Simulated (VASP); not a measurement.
BaNi2P2:

```
Ba Ni P
1.0
    -1.95475    1.95475    6.04113
     1.95475   -1.95475    6.04113
     1.95475    1.95475   -6.04113
Ba Ni P
1 2 2
Cartesian
  0.0000 0.0000 0.0000
  1.9547 0.0000 3.0206
  0.0000 1.9547 3.0206
  0.0000 0.0000 4.0987
  0.0000 0.0000 7.9836
```

The cell is a database's computed one.

```yaml
Program: VASP 6.6.1
Task: relaxation of cell and atoms
Functional: BLYP
Dispersion: D3(BJ)
Potentials_or_basis: VASP PAW PBE potentials, release 64 (Ba_sv, Ni, P)
Cutoff: 600 eV
k_mesh: 7 × 7 × 7
Occupations: fermi-dirac, width 0.05 eV
Spin: collinear spin, ferromagnetic start
Starting_moments: "[0.0, 1.0, 1.0, 0.0, 0.0] μB"
```

At the start: pressure 0.1 GPa; volume 18.47 Å³/atom.

Task: Where does the relaxation end?

Result: Over 8 steps the energy falls by 5.7 meV/atom and the volume is 18.18 Å³/atom (-1.6 %); space group I4/mmm (No. 139, to 0.05 Å); moment 0.00 μB per cell.

Step by step:
```tsv
step	energy change (eV)	largest force (eV/Å)	pressure (GPa)	volume (Å³)
1	0.0000	0.5017	0.09	92.33
2	-0.0185	0.1914	-0.81	92.47
3	-0.0213	0.0167	-1.39	92.55
4	-0.0282	0.0259	0.33	90.57
5	-0.0285	0.0156	-0.15	90.96
6	-0.0285	0.0187	-0.01	90.88
7	-0.0285	0.0173	-0.08	90.91
8	-0.0285	0.0027	0.01	90.89
```

Final structure:
```xyz
5
Lattice="-1.9540 1.9540 5.9514 1.9540 -1.9540 5.9514 1.9540 1.9540 -5.9514" Properties=species:S:1:pos:R:3 pbc="T T T"
Ba    1.9540    1.9540   -5.9514
Ni    1.9540    0.0000    2.9757
Ni    0.0000    1.9540    2.9757
P     0.0000    0.0000    4.0878
P     0.0000    0.0000    7.8150
```

Caveat: the PAW data sets were made with another functional, which shifts forces and pressure a little; pairwise dispersion overbinds metals, which lowers pressure and volume.

Cost: the BLYP+D3(BJ) cell relaxation behind this (5 atoms in its input) needed 32 min of wall time on one MPI rank of AMD EPYC 9R14 (Zen 4). Launch command: `mpirun -np 1 vasp_std > vasp.out`. The host was shared with other jobs.
